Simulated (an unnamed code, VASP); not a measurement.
# ZrS: VASP beside the unnamed code

The input INCAR:

```
SYSTEM = ZrS
ALGO = Normal
EDIFF = 1E-6
ENCUT = 520
GGA = PS
ISIF = 2
ISMEAR = 0
LASPH = .True.
LCHARG = .False.
LREAL = .False.
LWAVE = .False.
NBANDS = 16
NELM = 80
PREC = Accurate
SIGMA = 0.1
```

The input KPOINTS:

```
k-points
0
Gamma
  14 14 14
  0 0 0
```

Contents of POSCAR:

```
ZrS
1.0
    0.0000000000      2.6337367485      2.6337367485
    2.6337367485      0.0000000000      2.6337367485
    2.6337367485      2.6337367485      0.0000000000
Zr S
1 1
Direct
    0.0000000000      0.0000000000      0.0000000000
    0.5000000000      0.5000000000      0.5000000000
```

Input for the unnamed code:

```yaml
crystal:
  lattice:
    - [0.0, 2.6337367483, 2.6337367483]
    - [2.6337367483, 0.0, 2.6337367483]
    - [2.6337367483, 2.6337367483, 0.0]
  atoms:
    - { symbol: Zr, position: [0.0, 0.0, 0.0] }
    - { symbol: S, position: [0.5, 0.5, 0.5] }
basis:
  ecutwfc: 420
kpoints:
  mp_grid: { grid: [14, 14, 14] }
hamiltonian:
  xc: pbesol
scf:
  occupations: { method: gaussian, width: 0.1 }
output:
  forces: true
  stress: true
  eigenvalues: true
```

Alike in both runs: task single point; functional PBEsol; k mesh 14 × 14 × 14; occupations gaussian, width 0.1 eV; no spin polarisation.

|  | VASP | unnamed code |
| --- | --- | --- |
| version | VASP 6.6.1 | unnamed code |
| potentials or method | VASP PAW PBE potentials, release 64 (Zr_sv, S) | scalar-relativistic, plane waves, PAW |
| plane-wave cutoff (eV) | 520 | 420 |
| valence electrons in the cell | 18 | 18 |

The unnamed code gave:

```
gap on the k mesh at the Fermi level (eV) : none
pressure (GPa)                            : -7.6
```

Problem. Which values does VASP return?

Solution. gap on the k mesh at the Fermi level (eV): none; pressure (GPa): -7.4.

A gap of «none» marks a metal or a gap that the smearing closes.

Caveats: the PAW data sets were made with another functional, which shifts forces and pressure a little (VASP).

Time and hardware:

- unnamed code: 3.6 s of wall time on 1 thread of an Intel Xeon Platinum 8375C (Ice Lake), started by `dft run input.yaml --threads 1 --pin off --max-ram 2560MiB --backend cpu --events-out ev --progress --plain --runs-dir out`.

Each time is that of a single run on a host shared with other jobs, which can slow it. A time includes anything else that the run computed. The unnamed code was a development build. These times show the scale of the cost.
